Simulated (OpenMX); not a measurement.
# TiCo (P1) in OpenMX: convergence with VNA

Aim: find how far VNA must go before the results for TiCo settle, at LDA. This setting moves, with any that are tied to it; all else stays.

Program: OpenMX 3.8.5. These are calculated values, not measurements. Logs are shortened: lines on timing, memory, paths and dates and some standing lists are left out, and cuts for length are marked.

## Step 1: The cell of the first run

The typed cell holds 2 atoms: a = 2.986 Å, b = 2.986 Å, c = 2.986 Å, α = 90.00°, β = 90.00°, γ = 90.00°.

The cell comes from a database or a generator and needn't be the stable form of this composition.

The cell isn't the ideal one: atoms moved at random, drawn with an rms of 0.05 Å.

## Step 2: With VNA 1 3

File TiCo.dat:

```
System.CurrrentDirectory             ./
System.Name                          TiCo
DATA.PATH                            ./DFT_DATA13
level.of.stdout                      1
level.of.fileout                     0
Species.Number                       2
<Definition.of.Atomic.Species
  Co  Co6.0H-s2p2d1          Co_CA13H
  Ti  Ti7.0-s2p2d1           Ti_CA13
Definition.of.Atomic.Species>

Atoms.Number                         2
Atoms.SpeciesAndCoordinates.Unit     Ang
<Atoms.SpeciesAndCoordinates
    1  Co    1.4859186897    1.5252278548    1.4875341758   9.500  7.500
    2  Ti    0.0424206927    0.0503428452    0.0012332638   6.500  5.500
Atoms.SpeciesAndCoordinates>

Atoms.UnitVectors.Unit               Ang
<Atoms.UnitVectors
     2.9861109900    0.0000000000    0.0000000000
     0.0000000000    2.9861109900    0.0000000000
     0.0000000000    0.0000000000    2.9861109900
Atoms.UnitVectors>

scf.XcType                           LSDA-CA
scf.SpinPolarization                 on
scf.ElectronicTemperature            580.226
scf.energycutoff                     500.0
scf.maxIter                          160
scf.EigenvalueSolver                 band
scf.Kgrid                            7 7 7
scf.Mixing.Type                      rmm-diisk
scf.Init.Mixing.Weight               0.01
scf.Min.Mixing.Weight                0.001
scf.Max.Mixing.Weight                0.2
scf.Mixing.History                   40
scf.Mixing.StartPulay                15
scf.criterion                        1.0e-8
scf.stress.tensor                    on
MD.Type                              nomd
scf.BufferL.VNA                      1
scf.RadialF.VNA                      3
```

Potentials or basis: OpenMX 2013 LDA set, Co6.0H-s2p2d1, Ti7.0-s2p2d1, grid cutoff 500 Ry.

On the command line:

```
$ openmx TiCo.dat -nt 1 > TiCo.std
```

Wall time 1.7 min (1 thread of Arm Neoverse V2, shared host); peak memory 0.72 GiB.

What came out:

```yaml
Free_energy: -5671.9906 eV
Pressure: -5983.3 GPa
Largest_force: 1.627 eV/Å
Band_gap_on_the_k_mesh: none (metal or under the smearing width)
Net_moment: 1.18 μB per cell
Site_moments: Co +1.51; Ti -0.33 μB
Mulliken_charges: Co -0.22; Ti +0.22 e
```

## Step 3: With VNA 2 4

Edit TiCo.dat of step 2 so:

```diff
@@ -41,3 +41,3 @@
 MD.Type                              nomd
-scf.BufferL.VNA                      1
-scf.RadialF.VNA                      3
+scf.BufferL.VNA                      2
+scf.RadialF.VNA                      4
```

Potentials or basis: OpenMX 2013 LDA set, Co6.0H-s2p2d1, Ti7.0-s2p2d1, grid cutoff 500 Ry.

On the command line:

```
$ openmx TiCo.dat -nt 1 > TiCo.std
```

It took 1.8 min on 1 thread of Arm Neoverse V2, shared host; peak memory 0.73 GiB.

What came out:

```
Free energy            : -5599.3051 eV
Pressure               : -10.3 GPa
Largest force          : 0.178 eV/Å
Band gap on the k mesh : none (metal or under the smearing width)
Net moment             : 0.77 μB per cell
Site moments           : Co +0.80; Ti -0.03 μB
Mulliken charges       : Co -0.19; Ti +0.19 e
```

## Step 4: With VNA 3 6

Edit TiCo.dat of step 3 so:

```diff
@@ -41,3 +41,3 @@
 MD.Type                              nomd
-scf.BufferL.VNA                      2
-scf.RadialF.VNA                      4
+scf.BufferL.VNA                      3
+scf.RadialF.VNA                      6
```

On the command line:

```
$ openmx TiCo.dat -nt 1 > TiCo.std
```

Run time: 1.8 min. Hardware: 1 thread of Arm Neoverse V2, shared host; peak memory 0.74 GiB.

What came out:

```yaml
Free_energy: -5599.4151 eV
Pressure: -12.1 GPa
Largest_force: 0.183 eV/Å
Band_gap_on_the_k_mesh: none (metal or under the smearing width)
Net_moment: 0.67 μB per cell
Site_moments: Co +0.71; Ti -0.04 μB
Mulliken_charges: Co -0.12; Ti +0.12 e
```

## Step 5: With VNA 4 8

Edit TiCo.dat of step 4 so:

```diff
@@ -41,3 +41,3 @@
 MD.Type                              nomd
-scf.BufferL.VNA                      3
-scf.RadialF.VNA                      6
+scf.BufferL.VNA                      4
+scf.RadialF.VNA                      8
```

On the command line:

```
$ openmx TiCo.dat -nt 1 > TiCo.std
```

Wall time 2 min (1 thread of Arm Neoverse V2, shared host); peak memory 0.76 GiB.

What came out:

```
Free energy            : -5599.4824 eV
Pressure               : -14.0 GPa
Largest force          : 0.183 eV/Å
Band gap on the k mesh : none (metal or under the smearing width)
Net moment             : 0.65 μB per cell
Site moments           : Co +0.68; Ti -0.03 μB
Mulliken charges       : Co -0.10; Ti +0.10 e
```

## Step 6: With VNA 5 10

Edit TiCo.dat of step 5 so:

```diff
@@ -41,3 +41,3 @@
 MD.Type                              nomd
-scf.BufferL.VNA                      4
-scf.RadialF.VNA                      8
+scf.BufferL.VNA                      5
+scf.RadialF.VNA                      10
```

Potentials or basis: OpenMX 2013 LDA set, Co6.0H-s2p2d1, Ti7.0-s2p2d1, grid cutoff 500 Ry.

On the command line:

```
$ openmx TiCo.dat -nt 1 > TiCo.std
```

Wall time 2.1 min (1 thread of Arm Neoverse V2, shared host); peak memory 0.8 GiB.

Results:

| Item | Value |
| --- | --- |
| Free energy | -5599.4918 eV |
| Pressure | -14.2 GPa |
| Largest force | 0.187 eV/Å |
| Band gap on the k mesh | none (metal or under the smearing width) |
| Net moment | 0.63 μB per cell |
| Site moments | Co +0.67; Ti -0.04 μB |
| Mulliken charges | Co -0.10; Ti +0.10 e |

## Step 7: With VNA 6 12

Edit TiCo.dat of step 6 so:

```diff
@@ -41,3 +41,3 @@
 MD.Type                              nomd
-scf.BufferL.VNA                      5
-scf.RadialF.VNA                      10
+scf.BufferL.VNA                      6
+scf.RadialF.VNA                      12
```

On the command line:

```
$ openmx TiCo.dat -nt 1 > TiCo.std
```

It took 1.9 min on 1 thread of Arm Neoverse V2, shared host; peak memory 0.8 GiB.

Results:

```
Free energy            : -5599.4489 eV
Pressure               : -13.3 GPa
Largest force          : 0.161 eV/Å
Band gap on the k mesh : none (metal or under the smearing width)
Net moment             : 0.69 μB per cell
Site moments           : Co +0.72; Ti -0.03 μB
Mulliken charges       : Co -0.09; Ti +0.09 e
```

## Step 8: With VNA 6 16

Edit TiCo.dat of step 7 so:

```diff
@@ -42,2 +42,2 @@
 scf.BufferL.VNA                      6
-scf.RadialF.VNA                      12
+scf.RadialF.VNA                      16
```

Potentials or basis: OpenMX 2013 LDA set, Co6.0H-s2p2d1, Ti7.0-s2p2d1, grid cutoff 500 Ry.

On the command line:

```
$ openmx TiCo.dat -nt 1 > TiCo.std
```

TiCo.out:

```text
Required cutoff energy (Ryd) for 3D-grids = 500.0000
      Used cutoff energy (Ryd) for 3D-grids = 495.9183, 495.9183, 495.9183
  Num. of grids of a-, b-, and c-axes = 40, 40, 40

  Num.Grid1.    40
  Num.Grid2.    40
  Num.Grid3.    40

  Cell_Volume =    179.686043025644 (Bohr^3)
  GridVol     =      0.002807594422 (Bohr^3)
  Cell vectors (bohr) of the grid cell (gtv)
    gtv_a =  0.141073288565,  0.000000000000,  0.000000000000
    gtv_b =  0.000000000000,  0.141073288565,  0.000000000000
    gtv_c =  0.000000000000,  0.000000000000,  0.141073288565
    |gtv_a| =  0.141073288565
    |gtv_b| =  0.141073288565
    |gtv_c| =  0.141073288565

***********************************************************

***********************************************************
                  SCF history at MD= 1
***********************************************************

   SCF=   1  NormRD=  1.000000000000  Uele= -36.913869612701
   SCF=   2  NormRD= 12.052493360845  Uele= -37.042861398370
   SCF=   3  NormRD= 11.863365261991  Uele= -37.053499215164
   SCF=   4  NormRD=  7.088512468088  Uele= -37.415152107153
   SCF=   5  NormRD=  5.821342328670  Uele= -37.758379366567
   SCF=   6  NormRD=  5.075816864881  Uele= -38.263964357359
   SCF=   7  NormRD=  4.069152997741  Uele= -38.357804372175
   SCF=   8  NormRD=  4.853413629932  Uele= -38.897513555318
   SCF=   9  NormRD=  2.871349928424  Uele= -38.685243852630
   SCF=  10  NormRD=  2.595490736929  Uele= -38.783225594786
[... 9 lines left out ...]
   SCF=  20  NormRD=  0.084597416637  Uele= -38.910363002327
   SCF=  21  NormRD=  0.007150816218  Uele= -38.903521452099
   SCF=  22  NormRD=  0.004685037214  Uele= -38.902593677690
   SCF=  23  NormRD=  0.001522591862  Uele= -38.902003357314
   SCF=  24  NormRD=  0.000611518508  Uele= -38.901988651223
   SCF=  25  NormRD=  0.000125234131  Uele= -38.901996402037
   SCF=  26  NormRD=  0.000098496483  Uele= -38.902001622131
   SCF=  27  NormRD=  0.000049785984  Uele= -38.902001065092
   SCF=  28  NormRD=  0.000015334590  Uele= -38.901999421788
   SCF=  29  NormRD=  0.000004617527  Uele= -38.901999419807

***********************************************************
        Total energy (Hartree) at MD = 1
***********************************************************

  Uele.        -38.901999419807

  Ukin.        101.580085647694
  UH0.       -2538.412578665668
  UH1.           0.025220317046
  Una.         -90.933300814083
  Unl.         -17.814578569650
  Uxc0.        -13.062386394742
  Uxc1.        -12.432436755550
  Ucore.      2365.274378996439
  Uhub.          0.000000000000
  Ucs.           0.000000000000
  Uzs.           0.000000000000
  Uzo.           0.000000000000
  Uef.           0.000000000000
  UvdW           0.000000000000
  Utot.       -205.775596238513

  Note:
[... 19 lines left out ...]
  (see also PRB 72, 045121(2005) for the energy contributions)

  Chemical potential (Hartree)      -0.226007148869

***********************************************************
           Eigenvalues (Hartree) of SCF KS-eq.
***********************************************************

   Chemical Potential (Hatree) =  -0.22600714886853
   Number of States            =  28.99999999999993
   Eigenvalues
              Up-spin           Down-spin

   kloop=0
   k1=  -0.42857 k2=  -0.42857 k3=  -0.42857

    1   -3.70285618803252  -3.67387732283908
    2   -2.37201869433707  -2.34384302888148
    3   -2.37191448405499  -2.34374911562474
    4   -2.37184167664194  -2.34366372218011
    5   -2.30949062516594  -2.30950532728010
    6   -1.45249352867556  -1.45254130990307
[... 14 lines left out ...]
   21    0.08342001202058   0.08750836819193
   22    0.09352590789626   0.10189467931335
   [... 4 higher levels ...]

   kloop=1
   k1=  -0.42857 k2=  -0.42857 k3=  -0.28571

    1   -3.70344593903148  -3.67446661199389
    2   -2.37144168493842  -2.34327411038978
    3   -2.37126003709114  -2.34309134296908
    4   -2.37055820244467  -2.34238115627347
    5   -2.30981779913145  -2.30981737302642
    6   -1.45280688396340  -1.45285026114838
[... 14 lines left out ...]
   21    0.09296398556809   0.09867276889663
   22    0.14566875051385   0.15014340417009
   [... 4 higher levels ...]

   [... 169 further k-points ...]

   kloop=171
   k1=   0.00000 k2=  -0.00000 k3=   0.00000

    1   -3.70300268544145  -3.67402387769295
    2   -2.36717786358841  -2.33896148812571
    3   -2.36709501132294  -2.33889782495089
    4   -2.36706180835111  -2.33886234576285
    5   -2.31287396703632  -2.31288895383648
    6   -1.44392215212745  -1.44394615030946
[... 14 lines left out ...]
   21    0.11962753442774   0.12385535096986
   22    0.12052102208974   0.12476621437167
   [... 4 higher levels ...]

***********************************************************
                   Mulliken populations
***********************************************************

  Total spin moment (muB)   0.686273535

                    Up spin      Down spin     Sum           Diff
      1   Co      8.905325678  8.185327757  17.090653435   0.719997921
      2   Ti      5.937811090  5.971535475  11.909346565  -0.033724386

 Sum of MulP: up   =    14.84314 down          =    14.15686
              total=    29.00000 ideal(neutral)=    29.00000

  Decomposed Mulliken populations

    1   Co          Up spin      Down spin     Sum           Diff
            multiple
  s           0    0.997851197  0.998468706   1.996319903  -0.000617508
   sum over m      0.997851197  0.998468706   1.996319903  -0.000617508
  s           1    0.366821451  0.331133644   0.697955095   0.035687806
   sum over m      0.366821451  0.331133644   0.697955095   0.035687806
   sum over m+mul  1.364672648  1.329602350   2.694274998   0.035070298
  px          0    0.998524319  0.999211313   1.997735631  -0.000686994
  py          0    0.998528167  0.999217390   1.997745556  -0.000689223
  pz          0    0.998529024  0.999218587   1.997747612  -0.000689563
   sum over m      2.995581509  2.997647290   5.993228799  -0.002065781
  px          1    0.089467374  0.087974719   0.177442093   0.001492656
  py          1    0.089597001  0.087966255   0.177563256   0.001630746
  pz          1    0.089612084  0.087962999   0.177575083   0.001649085
   sum over m      0.268676459  0.263903972   0.532580432   0.004772487
   sum over m+mul  3.264257969  3.261551262   6.525809231   0.002706706
  d3z^2-r^2   0    0.848217297  0.568313871   1.416531168   0.279903425
  dx^2-y^2    0    0.848631152  0.568383801   1.417014953   0.280247352
  dxy         0    0.859786452  0.818996660   1.678783112   0.040789793
  dxz         0    0.859808827  0.819051598   1.678860425   0.040757230
  dyz         0    0.859951333  0.819428215   1.679379548   0.040523118
   sum over m      4.276395061  3.594174144   7.870569206   0.682220917
   sum over m+mul  4.276395061  3.594174144   7.870569206   0.682220917

    2   Ti          Up spin      Down spin     Sum           Diff
            multiple
  s           0    0.991444350  0.991484877   1.982929227  -0.000040527
   sum over m      0.991444350  0.991484877   1.982929227  -0.000040527
  s           1    0.336140193  0.344138184   0.680278376  -0.007997991
   sum over m      0.336140193  0.344138184   0.680278376  -0.007997991
   sum over m+mul  1.327584543  1.335623060   2.663207603  -0.008038517
  px          0    0.984619744  0.984803907   1.969423651  -0.000184163
  py          0    0.984580945  0.984767436   1.969348381  -0.000186492
  pz          0    0.984574925  0.984761731   1.969336656  -0.000186807
   sum over m      2.953775613  2.954333074   5.908108687  -0.000557461
  px          1    0.071478328  0.081175963   0.152654291  -0.009697635
  py          1    0.071002948  0.080807937   0.151810885  -0.009804989
  pz          1    0.070939405  0.080759749   0.151699153  -0.009820344
   sum over m      0.213420681  0.242743649   0.456164330  -0.029322968
   sum over m+mul  3.167196294  3.197076723   6.364273017  -0.029880429
  d3z^2-r^2   0    0.240558041  0.261414457   0.501972498  -0.020856416
  dx^2-y^2    0    0.240911448  0.261370701   0.502282149  -0.020459252
  dxy         0    0.320231845  0.305064348   0.625296194   0.015167497
  dxz         0    0.320322611  0.305154665   0.625477276   0.015167946
  dyz         0    0.321006307  0.305831522   0.626837829   0.015174785
   sum over m      1.443030253  1.438835692   2.881865945   0.004194561
   sum over m+mul  1.443030253  1.438835692   2.881865945   0.004194561

***********************************************************
       xyz-coordinates (Ang) and forces (Hartree/Bohr)
***********************************************************

<coordinates.forces
  2
    1    Co     1.48592   1.52523   1.48753   0.002835796789  0.001231690346  0.000506981598
    2    Ti     0.04242   0.05034   0.00123  -0.002879639059 -0.001097394556 -0.000421120511
coordinates.forces>

***********************************************************
       Fractional coordinates of the final structure
***********************************************************

     1     Co     0.49760999998865   0.51077399999790   0.49815100000687
     2     Ti     0.01420599999198   0.01685900000656   0.00041299998698
```

TiCo.std:

```text
*******************************************************
 Welcome to OpenMX   Ver. 3.8.5
 Copyright (C), 2002-2014, T. Ozaki
 OpenMX comes with ABSOLUTELY NO WARRANTY.
 This is free software, and you are welcome to
 redistribute it under the constitution of the GNU-GPL.
*******************************************************
[... 216 lines left out ...]
  Uzs   =       0.000000000000
  Uzo   =       0.000000000000
  Uef   =       0.000000000000
  UvdW  =       0.000000000000
  Utot  =    -205.775596238513

*******************************************************
             MD or geometry opt. at MD = 1
*******************************************************

outputting data on grids to files...

The calculation was normally finished.
```

It took 1.9 min on 1 thread of Arm Neoverse V2, shared host; peak memory 0.83 GiB.

What came out:

```yaml
Free_energy: -5599.4552 eV
Pressure: -13.4 GPa
Largest_force: 0.161 eV/Å
Band_gap_on_the_k_mesh: none (metal or under the smearing width)
Net_moment: 0.69 μB per cell
Site_moments: Co +0.72; Ti -0.03 μB
Mulliken_charges: Co -0.09; Ti +0.09 e
```

## Step 9: The series at a glance

```tsv
VNA	energy less the tightest run, at zero smearing (meV/atom)	pressure (GPa)	largest force (eV/Å)	largest site moment (μB)	SCF cycles	CPU time (s)	peak memory (GiB)
1 3	-36265.03	-5983.32	1.627	1.51	31	100	0.72
2 4	75.12	-10.35	0.178	0.80	33	110	0.73
3 6	19.96	-12.08	0.183	0.71	33	110	0.74
4 8	-13.49	-13.96	0.183	0.68	34	120	0.76
5 10	-18.42	-14.22	0.187	0.67	35	130	0.8
6 12	3.13	-13.34	0.161	0.72	29	110	0.8
6 16	0.00	-13.38	0.161	0.72	29	120	0.83
```

Against the tightest run, the pressure stays within 0.1 GPa from 6 12 on; the largest force stays within 0.005 eV/Å from 6 12 on; the largest site moment stays within 0.02 μB from 6 12 on. Not settled before the last step: the energy (to 1 meV/atom). The tightest run that finished is the yardstick and may itself not be fully converged.

Caveats: the transition metal has a single d function, too few for pressures, volumes and moments; the basis of atomic orbitals isn't converged, which shifts pressures, moduli and gaps.
